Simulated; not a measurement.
**In3SbTe2: the effect of functional**

The system is In3SbTe2.

```
Te Sb In
1.0
     4.42810    0.00000    0.00000
    -2.21405    3.83484    0.00000
     0.00000    0.00000   10.75645
Te Sb In
2 1 3
Direct
  0.66667 0.33333 0.32831
  0.33333 0.66667 0.67169
  0.00000 0.00000 0.00000
  0.66667 0.33333 0.84307
  0.33333 0.66667 0.15693
  0.00000 0.00000 0.50000
```

The cell comes from a database or a generator and needn't be the stable form of this composition.

Alike in all runs:

```yaml
Program: an electronic-structure code
Task: band structure
Potentials_or_basis: all-electron LAPW, scalar-relativistic
Cutoff: 188 eV (chosen from the basis error)
Basis_error_allowed: 0.002 eV/atom
k_mesh: 7 × 7 × 3
Occupations: fermi-dirac, width 0.05 eV
Spin: no spin polarisation
```

```tsv
functional	pressure (GPa)	largest force (eV/Å)
PBEsol	-2.9	0.15
LDA	?	?
r2SCAN	-1.6	0.21
```

Problem. What does the run with functional LDA give?

Solution. Pressure -4.1 GPa; largest force 0.15 eV/Å.

Runs at the PBE level aren't shown here.

Wall-clock times with 6 atoms in the input: PBEsol band structure, 9.8 s; LDA band structure, 9.8 s; r2SCAN band structure, 12 s. They ran on 4 threads of Intel Xeon 6975P-C (Granite Rapids). Each time covers all that its run computed. The hosts were shared with other jobs. The program was a development build.
